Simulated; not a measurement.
# Cu2O (Cuprite) (Pn-3m): further runs

The runs below take Cu2O (Cuprite) through relaxation of cell and atoms, single point, with PBE+U, rPW86-PBE, PBE.

Everything below comes from runs of the program. Logs are shortened: lines on timing, memory, paths and dates and some standing lists are left out, and cuts for length are marked.

**The experiment to reproduce.**

From “Importance of surface oxygen vacancies for ultrafast hot carrier relaxation and transport in Cu2O”, 2021, arxiv:2103.03167, for a bulk crystal of Cu2O: band gap 2.17 eV (direct).

The results are compared with them further down.

## (1) The structure

It takes space group Pn-3m (No. 224, cubic). The conventional cell has a = 4.260 Å, b = 4.260 Å, c = 4.260 Å, α = 90.00°, β = 90.00°, γ = 90.00°. Cu (site symmetry -3m) has 2 O at 1.84 Å as nearest neighbours. O (site symmetry -43m) has 4 Cu at 1.84 Å as nearest neighbours.

## (2) Relaxation of cell and atoms, PBE+U

input.yaml

```yaml
crystal:
  lattice:
    - [4.26, 0.0, 0.0]
    - [0.0, 4.26, 0.0]
    - [0.0, 0.0, 4.26]
  atoms:
    - { symbol: Cu, position: [0.75, 0.25, 0.75] }
    - { symbol: Cu, position: [0.75, 0.75, 0.25] }
    - { symbol: Cu, position: [0.25, 0.75, 0.75] }
    - { symbol: Cu, position: [0.25, 0.25, 0.25] }
    - { symbol: O, position: [0.5, 0.5, 0.5] }
    - { symbol: O, position: [0.0, 0.0, 0.0] }
hamiltonian:
  xc: pbe
  pseudopotentials: { kind: paw }
  hubbard: { sites: [{ species: Cu, l: d, u_eff: 7.0 }] }
kpoints:
  mp_grid: { grid: [6, 6, 6] }
scf:
  occupations: { method: fermi_dirac, width: 0.05 }
output:
  forces: true
  stress: true
relax:
  f_tol: 0.01
  max_steps: 40
  cell: { stress_tol: 0.05 }
```

Potentials or basis: built-in PAW.

Run with:

```sh
$ dft run input.yaml --threads 2 --pin off --max-ram 5120MiB --backend cpu --events-out ev --progress --plain --runs-dir out
```

Log:

```text
Warning: RAYON_NUM_THREADS=2 ignored (pool sized by the plan → 2); use --threads N
Cu: projections on atomic orbitals take those of the free atom [Ne] 3s2 3p6 3d10 4s1, of charge +0.00 (hamiltonian.pseudopotentials.projection_atoms); the dataset's partial waves leave at most 2.0e-6 of an orbital's norm unspanned inside its sphere
O: projections on atomic orbitals take those of the free atom [He] 2s2 2p4, of charge +0.00 (hamiltonian.pseudopotentials.projection_atoms); the dataset's partial waves leave at most 1.9e-8 of an orbital's norm unspanned inside its sphere
Engine: dft, x86_64-unknown-linux-gnu
Pseudopotentials: kind: paw
Pseudopotential: Cu, paw, valence charge 19, recommended cutoff 420 eV (normal), Cu.paw
Pseudopotential: O, paw, valence charge 6, recommended cutoff 420 eV (normal), O.paw
Functional definition: PBE
  parameter kappa = 0.804
  parameter beta = 0.06672455060314922
  exchange = pbe_x(kappa = kappa, mu = beta*pi^2/3)
  correlation = pbe_c(beta = beta)
Crystal: 6 atoms, lattice volume = 77.309 Å³
Basis set: ecut = 420 eV, 1503 PW (Γ), exchange–correlation on 60×60×60 points (8 copies of the dense FFT grid, shifted against one another)
Bands: 53, of which v1, the nominal top of the filled ones, is band 44 counted from 1 (43 counted from 0)
Symmetry: 48 space group operations
Space group: Pn-3m (ITA 224), of the structure as read, at distance tolerance 4.3e-5 Å
k-points: 20 of 216
Non-local potential: Cu, projectors of the file, l = 0: 3, l = 1: 2, l = 2: 3, l = 3: 1
Non-local potential: O, projectors of the file, l = 0: 2, l = 1: 2, l = 2: 1
PAW form: soft (Blöchl's): semilocal exchange-correlation on the pseudo side does not see the compensation charge
PAW one-centre angular grid: Cu, 590 points (default); XC on 64 Gauss nodes
PAW one-centre angular grid: O, 110 points (default); XC on 64 Gauss nodes
Initial density: superposition of atomic densities (chi_scale 0.1, normalization cell, long waves of neutral atoms under a Hubbard term (reshape's long-wave potential 0.00 eV rms, cloud 1.98 Å wide))
Initial wavefunctions: pseudopotential atomic-orbital guess
Functional: x = pbe(κ = 0.804, μ = 0.2195149727645171), c = pbe(β = 0.06672455060314922)
iter 1 solved again at ethr=2.23e-3 eV; its pass at ethr=3.10e-3 eV (dr2=1.97e0 eV) is discarded
SCF iter   1: F=—  HF=-27629.481031 eV  |F-HF|=—  |Δ(HF+E_count)|=         —  Δρ=6.07e-2  dr2=1.98e0  ethr=2.23e-3  ⟨swp⟩=1.1  Hψ=4683  notcnv=0
preconditioner: auto → Resta (q_TF=auto, 2.788 Å⁻¹)  ε∞=7.8  [insulator: Δε(μ)=0.820 eV  Ē_g=12.112 eV  σ=0.050 eV  W_gap=1.00  n_scr=26 (ndim 8)  ℏωp=31.6 eV  f_vac=0.004  D(μ)=0.00/eV (n_scr^D=0)  ε∞_Penn≈7.8]
SCF iter   2: F=—  HF=-27629.348509 eV  |F-HF|=—  |Δ(HF+E_count)|=   1.33e-1  Δρ=3.57e-2  dr2=3.71e-1  ethr=2.23e-3  ⟨swp⟩=2.9  Hψ=1843  notcnv=0
SCF iter   3: F=—  HF=-27629.393900 eV  |F-HF|=—  |Δ(HF+E_count)|=   4.54e-2  Δρ=1.18e-2  dr2=3.70e-2  ethr=4.21e-4  ⟨swp⟩=2.1  Hψ=1866  notcnv=0  defer=62
SCF iter   4: F=—  HF=-27629.465473 eV  |F-HF|=—  |Δ(HF+E_count)|=   7.16e-2  Δρ=1.40e-2  dr2=7.16e-2  ethr=4.21e-5  ⟨swp⟩=2.0  Hψ=1953  notcnv=0  defer=62
SCF iter   5: F=—  HF=-27629.461770 eV  |F-HF|=—  |Δ(HF+E_count)|=   3.70e-3  Δρ=2.67e-3  dr2=4.49e-3  ethr=4.21e-5  ⟨swp⟩=2.0  Hψ=1663  notcnv=0  defer=62
SCF iter   6: F=—  HF=-27629.461327 eV  |F-HF|=—  |Δ(HF+E_count)|=   4.43e-4  Δρ=6.69e-4  dr2=2.19e-4  ethr=5.10e-6  ⟨swp⟩=2.0  Hψ=1468  notcnv=0  defer=62
SCF iter   7: F=—  HF=-27629.461539 eV  |F-HF|=—  |Δ(HF+E_count)|=   2.12e-4  Δρ=2.07e-4  dr2=3.98e-5  ethr=2.49e-7  ⟨swp⟩=2.0  Hψ=1535  notcnv=0  defer=62
SCF iter   8: F=—  HF=-27629.461564 eV  |F-HF|=—  |Δ(HF+E_count)|=   2.47e-5  Δρ=6.18e-5  dr2=2.61e-6  ethr=4.53e-8  ⟨swp⟩=2.0  Hψ=1434  notcnv=0  defer=62
SCF iter   9: F=-27629.461565 eV  HF=-27629.461565 eV  |F-HF|=2.15e-8  |Δ(HF+E_count)|=   1.62e-6  Δρ=5.84e-6  dr2=2.46e-8  ethr=1.14e-10  ⟨swp⟩=3.1  Hψ=4109  notcnv=0
SCF 1 converged in 9 iterations: F = -27629.461565 eV  dr2 = 2.46e-8
relax step   1: F+E_penalty+E_count = -27629.46156535 eV  Δ(F+E_penalty+E_count) = +0.000e0 eV  max|allowed force component| = 2.313e-18 eV/Å  Δτ_max = 0.0000 Å  P = +7.986 GPa  Ω = 77.309 Å³  (9 SCF iters, dr2 threshold 1.00e-7 eV, accepted)
Crystal: 6 atoms, lattice volume = 79.684 Å³
Basis set: ecut = 420 eV, 1551 PW (Γ), exchange–correlation on 60×60×60 points (8 copies of the dense FFT grid, shifted against one another)
Initial density: handed on by an earlier stage of this run
Initial wavefunctions: those handed on with the density
iter 1 solved again at ethr=1.20e-5 eV; its pass at ethr=3.10e-3 eV (dr2=1.06e-2 eV) is discarded
SCF iter   1: F=—  HF=-27629.547607 eV  |F-HF|=—  |Δ(HF+E_count)|=         —  Δρ=4.84e-3  dr2=1.10e-2  ethr=1.20e-5  ⟨swp⟩=1.8  Hψ=4271  notcnv=0
preconditioner: auto → Resta (q_TF=auto, 2.774 Å⁻¹)  ε∞=8.1  [insulator: Δε(μ)=0.895 eV  Ē_g=11.693 eV  σ=0.050 eV  W_gap=1.00  n_scr=26 (ndim 8)  ℏωp=31.1 eV  f_vac=0.033  D(μ)=0.00/eV (n_scr^D=0)  ε∞_Penn≈8.1]
SCF iter   2: F=—  HF=-27629.546202 eV  |F-HF|=—  |Δ(HF+E_count)|=   1.40e-3  Δρ=1.34e-3  dr2=7.86e-4  ethr=1.20e-5  ⟨swp⟩=2.0  Hψ=1711  notcnv=0
SCF iter   3: F=—  HF=-27629.545514 eV  |F-HF|=—  |Δ(HF+E_count)|=   6.88e-4  Δρ=1.14e-3  dr2=7.37e-4  ethr=8.94e-7  ⟨swp⟩=2.0  Hψ=1949  notcnv=0
SCF iter   4: F=—  HF=-27629.545372 eV  |F-HF|=—  |Δ(HF+E_count)|=   1.42e-4  Δρ=3.74e-4  dr2=8.18e-5  ethr=8.38e-7  ⟨swp⟩=2.8  Hψ=1597  notcnv=0
[... 47 lines left out ...]
SCF iter   1: F=—  HF=-27629.596506 eV  |F-HF|=—  |Δ(HF+E_count)|=         —  Δρ=4.68e-4  dr2=1.04e-4  ethr=7.97e-8  ⟨swp⟩=2.0  Hψ=4180  notcnv=0
preconditioner: auto → Resta (q_TF=auto, 2.754 Å⁻¹)  ε∞=8.2  [insulator: Δε(μ)=0.800 eV  Ē_g=11.389 eV  σ=0.050 eV  W_gap=1.00  n_scr=26 (ndim 8)  ℏωp=30.5 eV  f_vac=0.039  D(μ)=0.00/eV (n_scr^D=0)  ε∞_Penn≈8.2]
SCF iter   2: F=—  HF=-27629.596494 eV  |F-HF|=—  |Δ(HF+E_count)|=   1.20e-5  Δρ=1.27e-4  dr2=8.10e-6  ethr=7.97e-8  ⟨swp⟩=2.0  Hψ=1600  notcnv=0
SCF iter   3: F=—  HF=-27629.596487 eV  |F-HF|=—  |Δ(HF+E_count)|=   6.73e-6  Δρ=1.15e-4  dr2=7.62e-6  ethr=9.21e-9  ⟨swp⟩=2.0  Hψ=1940  notcnv=0
SCF iter   4: F=—  HF=-27629.596486 eV  |F-HF|=—  |Δ(HF+E_count)|=   1.43e-6  Δρ=3.83e-5  dr2=9.06e-7  ethr=8.66e-9  ⟨swp⟩=2.5  Hψ=1509  notcnv=0
SCF iter   5: F=-27629.596486 eV  HF=-27629.596486 eV  |F-HF|=2.42e-8  |Δ(HF+E_count)|=   8.29e-8  Δρ=1.27e-5  dr2=1.62e-7  ethr=3.01e-10  ⟨swp⟩=4.0  Hψ=3432  notcnv=0
SCF 6 converged in 5 iterations: F = -27629.596486 eV  dr2 = 1.62e-7
relax step   6: F+E_penalty+E_count = -27629.59648577 eV  Δ(F+E_penalty+E_count) = +3.691e-4 eV  max|allowed force component| = 5.011e-18 eV/Å  Δτ_max = 0.0000 Å  P = +0.019 GPa  Ω = 83.115 Å³  energy of the carried Pulay correction = -6.590e-4 eV  (5 SCF iters, dr2 threshold 2.65e-7 eV, accepted)
iter 1 solved again at ethr=1.29e-7 eV; its pass at ethr=3.10e-3 eV (dr2=1.14e-4 eV) is discarded
SCF iter   1: F=—  HF=-27629.597136 eV  |F-HF|=—  |Δ(HF+E_count)|=         —  Δρ=2.50e-5  dr2=2.29e-7  ethr=1.29e-7  ⟨swp⟩=3.0  Hψ=6192  notcnv=0
preconditioner: auto → Resta (q_TF=auto, 2.754 Å⁻¹)  ε∞=8.2  [insulator: Δε(μ)=0.800 eV  Ē_g=11.387 eV  σ=0.050 eV  W_gap=1.00  n_scr=26 (ndim 8)  ℏωp=30.5 eV  f_vac=0.039  D(μ)=0.00/eV (n_scr^D=0)  ε∞_Penn≈8.2]
SCF iter   2: F=—  HF=-27629.597126 eV  |F-HF|=—  |Δ(HF+E_count)|=   9.38e-6  Δρ=1.43e-5  dr2=1.03e-7  ethr=2.61e-10  ⟨swp⟩=2.0  Hψ=1864  notcnv=0
SCF iter   3: F=—  HF=-27629.597126 eV  |F-HF|=—  |Δ(HF+E_count)|=   2.63e-8  Δρ=1.02e-5  dr2=4.68e-8  ethr=1.17e-10  ⟨swp⟩=2.0  Hψ=1507  notcnv=0
SCF iter   4: F=—  HF=-27629.597126 eV  |F-HF|=—  |Δ(HF+E_count)|=   1.11e-8  Δρ=2.59e-6  dr2=7.27e-9  ethr=5.32e-11  ⟨swp⟩=2.0  Hψ=1580  notcnv=0
SCF iter   5: F=—  HF=-27629.597126 eV  |F-HF|=—  |Δ(HF+E_count)|=  1.86e-10  Δρ=2.15e-6  dr2=2.53e-9  ethr=8.26e-12  ⟨swp⟩=2.0  Hψ=1583  notcnv=0
SCF iter   6: F=—  HF=-27629.597126 eV  |F-HF|=—  |Δ(HF+E_count)|=  3.27e-11  Δρ=5.18e-7  dr2=1.57e-10  ethr=2.87e-12  ⟨swp⟩=2.0  Hψ=1496  notcnv=0
SCF iter   7: F=-27629.597126 eV  HF=-27629.597126 eV  |F-HF|=1.46e-11  |Δ(HF+E_count)|=  1.89e-10  Δρ=1.55e-7  dr2=2.16e-11  ethr=1.00e-12  ⟨swp⟩=4.0  Hψ=3395  notcnv=0
SCF 7 converged in 7 iterations: F = -27629.597126 eV  dr2 = 2.16e-11
relax step   7: F+E_penalty+E_count = -27629.59712641 eV  Δ(F+E_penalty+E_count) = -6.406e-4 eV  max|allowed force component| = 9.252e-18 eV/Å  Δτ_max = 0.0000 Å  P = +0.023 GPa  Ω = 83.115 Å³  stress off target by 2.27e-2 GPa  SCF on the basis re-selected at this cell (its energy is not comparable with the rows above)  (7 SCF iters)
basis re-selected at this cell: Δ(F+E_penalty+E_count) = -6.406e-4 eV, ΔP = +0.004 GPa vs the last step (what re-selecting the basis moved, of the pressure what is left beyond the Pulay correction that the steps carried, after the strain that the cell walked since its last selection, with what the two solves' SCF thresholds leave and, on support functions, any second-order correction that the steps lacked; it is no measure of the basis error at this ecutwfc). This SCF's stress stands 2.27e-2 GPa from its target on what of the cell is left free (relax.cell.stress_tol is 5.00e-2 GPa) and its largest allowed force component is 9.25e-18 eV/Å (relax.f_tol is 1.00e-2 eV/Å): within both
SCF converged after 7 iterations
Free energy (F): -27629.597126 eV
Harris-Foulkes:  -27629.597126 eV  (|F-HF|=1.46e-11)
Internal energy: -27629.597118 eV  (E = F + TS)
E sigma→0 (E₀):  -27629.597122 eV
Entropy (-TS):   -0.000008 eV (-0.001 meV/atom)
Fermi energy:    8.972013 eV
--- Per-component energies (eV) ---
  E_band       = -1991.318796
  E_kinetic    = 1547.415908
  E_local      = -20329.214021  (includes V_loc(G=0)·N_el)
  E_nonlocal   = 1710.742550
  E_hartree    = 8904.015670
  E_xc         = -494.859310
  E_vxc        = -635.822041  (∫ρ·V_xc dr)
  E_hubbard    = 2.628724  (on-site DFT+U / exact-exchange correction)
  E_vhub       = -131.886121  (the Hubbard potential's part of the band-sum identity)
  E_paw        = -7012.262528  (= ΣΔE_a)
  E_vpaw       = -1960.592253  (= ΣTr[D̂ρ^β])
  E_aug_tail   = 0.005404  (compensation charges beyond the density's cutoff)
  E_ewald      = -11958.069515
  E_smearing   = -0.000008  (= −TS)
  E_closure    = 0.000000  (closes the sum)
  Σ components = -27629.597126   (vs F -27629.597126, Δ=0.00e0)
--- Forces (eV/Å), atoms counted from 1 ---
  atom   1  Cu    -0.00000000     0.00000000     0.00000000
  atom   2  Cu    -0.00000000    -0.00000000     0.00000000
  atom   3  Cu     0.00000000    -0.00000000    -0.00000000
  atom   4  Cu    -0.00000000     0.00000000     0.00000000
  atom   5  O     -0.00000000     0.00000000     0.00000000
  atom   6  O      0.00000000    -0.00000000    -0.00000000
  max |Σ_I F_I| component: 3.47e-18 eV/Å
--- Stress (GPa, compression-positive) ---
        0.022709       0.000000      -0.000000
        0.000000       0.022709       0.000000
       -0.000000       0.000000       0.022709
  P = ⅓ Tr σ = 0.0227 GPa (0.227 kbar)
Occupation matrices written to <dir>
--- Relaxed structure (5 steps of the walk, 5 accepted, 2 SCFs on fresh bases) ---
  F+E_penalty+E_count = -27629.59712641 eV   max|allowed force component| = 9.252e-18 eV/Å   (the final SCF, on the basis selected at the relaxed cell)
  cell:  # Å, volume = 83.1154 Å³
    - [4.364091036006765, -6.2592723192585165e-34, 3.5308715647099323e-34]
    - [-3.3703774026776623e-34, 4.364091036006765, 0.0]
    - [2.8888949165808534e-34, 0.0, 4.364091036006765]
  atoms:
    - { symbol: Cu, position: [0.75, 0.25, 0.75] }
    - { symbol: Cu, position: [0.75, 0.75, 0.25] }
    - { symbol: Cu, position: [0.25, 0.75, 0.75] }
    - { symbol: Cu, position: [0.25, 0.25, 0.25] }
    - { symbol: O, position: [0.5, 0.5, 0.5] }
    - { symbol: O, position: [1.6285226379310544e-34, -2.63673745880847e-35, 3.236687209901076e-35] }
```

Run time: 17 s. Hardware: 2 threads of AMD EPYC 7B13 (Zen 3), shared host; peak memory 0.5 GiB.

What came out:

* Free energy: -27629.5971 eV
* Relaxed volume: 13.85 Å³/atom
* Relaxed cell: a = 4.364 Å, b = 4.364 Å, c = 4.364 Å, α = 90.00°, β = 90.00°, γ = 90.00°
* Space group after relaxing (to 0.05 Å): Pn-3m (No. 224)
* Energy gained by relaxing: 22.6 meV/atom
* Ionic steps: 7
* Pressure after relaxing: 0.0 GPa
* Band gap on the k mesh: 0.80 eV

The path:
| step | energy change (eV) | largest force (eV/Å) | volume (Å³) |
| --- | --- | --- | --- |
| 1 | 0.0000 | 0.0000 | 77.31 |
| 2 | -0.0838 | 0.0000 | 79.68 |
| 3 | -0.1170 | 0.0000 | 82.52 |
| 4 | -0.1167 | 0.0000 | 82.84 |
| 5 | -0.1353 | 0.0000 | 82.84 |
| 6 | -0.1349 | 0.0000 | 83.12 |
| 7 | -0.1356 | 0.0000 | 83.12 |

Final structure:
```yaml
crystal:
  lattice:
    - [4.36409, 0.00000, 0.00000]
    - [0.00000, 4.36409, 0.00000]
    - [0.00000, 0.00000, 4.36409]
  atoms:
    - { symbol: Cu, position: [0.75000, 0.25000, 0.75000] }
    - { symbol: Cu, position: [0.75000, 0.75000, 0.25000] }
    - { symbol: Cu, position: [0.25000, 0.75000, 0.75000] }
    - { symbol: Cu, position: [0.25000, 0.25000, 0.25000] }
    - { symbol: O, position: [0.50000, 0.50000, 0.50000] }
    - { symbol: O, position: [0.00000, 0.00000, 0.00000] }
```

Eigenvalues of the final occupation matrices:
| site | spin | trace | eigenvalues |
| --- | --- | --- | --- |
| site 1 | 1 | 4.90 | 0.91 1.00 1.00 1.00 1.00 |
| site 2 | 1 | 4.90 | 0.91 1.00 1.00 1.00 1.00 |
| site 3 | 1 | 4.90 | 0.91 1.00 1.00 1.00 1.00 |
| site 4 | 1 | 4.90 | 0.91 1.00 1.00 1.00 1.00 |

Caveat: the plane-wave basis is chosen anew once the cell has moved, so the energies of steps on either side of that aren't comparable; the pressure holds a Pulay correction of +0.4 GPa for the finite cutoff. PBE usually gives volumes a little too large and moduli too small.

[end of part 1 of 2]
